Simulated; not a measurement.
**Structures of SiRh: which is lowest?**

Plane-wave DFT with scalar-relativistic PAW potentials, cutoff 420 eV, Γ-centred meshes chosen by cell and gap, Gaussian smearing with energies taken to zero width. Every cell was relaxed (cell and atoms) in a run of its own, within the symmetry of its start. Functional: PBEsol.

Relaxed structures (starts from databases or built by putting these elements on another compound's sites):
A. P2_13, 8 atoms in the computed cell, a = 4.673 Å; sites (symmetry × multiplicity) Si .3. × 4, Rh .3. × 4; start: database
B. P6/mmm, 6 atoms in the computed cell, a = 5.252 Å, c = 3.808 Å; sites (symmetry × multiplicity) Rh mmm × 3, Si -6m2 × 2 + 6/mmm × 1; start: built

Task: Rank them by energy. Could pressure change the order?

Result:
| structure | group | E − E(lowest) (meV/atom) | V (Å³/atom) | gap on mesh (eV) |
| --- | --- | --- | --- | --- |
| A | P2_13 | 0.0 | 12.75 | 0.00 |
| B | P6/mmm | 338 | 15.16 | 0.00 |

A is lowest, 338 meV/atom under B. The lowest is also the densest of these, so pressure wouldn't bring one of the others in at first order. Other structures may lie lower than all of these, and vibrations aren't counted.

Of two timed runs behind this (PBEsol cell relaxation; inputs of 6 to 8 atoms), the shorter needed 23 s of wall time and the longer 2.1 min, on 1 to 8 threads of Arm Neoverse V2 or Intel Xeon at 2.7 GHz. The hosts were shared, so the times are rough. The program was a development build.
